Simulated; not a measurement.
**CdCl$_{2}$: what symmetry allows forces and stress to be**

```
CELL_PARAMETERS angstrom
1.89143 1.09202 5.62531
-1.89143 1.09202 5.62531
0.00000 -2.18404 5.62531
ATOMIC_POSITIONS crystal
Cd 0.00000 0.00000 0.00000
Cl 0.73948 0.73948 0.73948
Cl 0.26052 0.26052 0.26052
```

All numbers below come from DFT PBE, scalar-relativistic, plane waves, PAW.

Cutoff 420 eV; k points 9×9×9 on the computed 3-atom cell (Γ-centred); Gaussian smearing, width 0.02 eV; no spin polarisation.

This distorted cell has space group R-3m, with 12 operations.

Task: Without a calculation: in which directions can each atom feel a force?

Result: A force must be left unchanged by every operation that keeps its atom in place, so it lies in the space that those operations leave fixed. Atoms that the group maps onto each other feel forces of one size.
```json
{"atom": "Cd1", "site symmetry": "-3m", "operations at the site": "12", "equivalent to atom": "1", "allowed force (Cartesian)": "none"}
{"atom": "Cl2", "site symmetry": "3m", "operations at the site": "6", "equivalent to atom": "2", "allowed force (Cartesian)": "along (0.00, 0.00, 1.00)"}
{"atom": "Cl3", "site symmetry": "3m", "operations at the site": "6", "equivalent to atom": "2", "allowed force (Cartesian)": "along (0.00, 0.00, 1.00)"}
```

That leaves 1 independent force component of 9. A relaxation in this cell that keeps the symmetry moves the atoms in these directions alone.

Task: And the stress tensor?

Result: It must be invariant under the point group, which leaves 2 independent components: yz, xz, xy vanish; xx = yy.

Task: Do the computed values obey this?

Result: Yes. Forces (eV/Å):
```
Cd1  0.000  0.000  0.000
Cl2  0.000  0.000  1.880
Cl3  0.000  0.000 -1.880
```

Stress (GPa, compression positive, xx yy zz yz xz xy): 13.19 13.19 11.73 0.00 0.00 0.00. The program imposes the same operations on density, forces and stress, so this confirms the analysis and is no independent test of the calculation.

 The cell holds layers, and where no dispersion correction was added their binding is poorly described.

The PBE single point behind this (3 atoms in its input) took 2.7 s (wall time) on one thread (processor not recorded). The program was a development build.
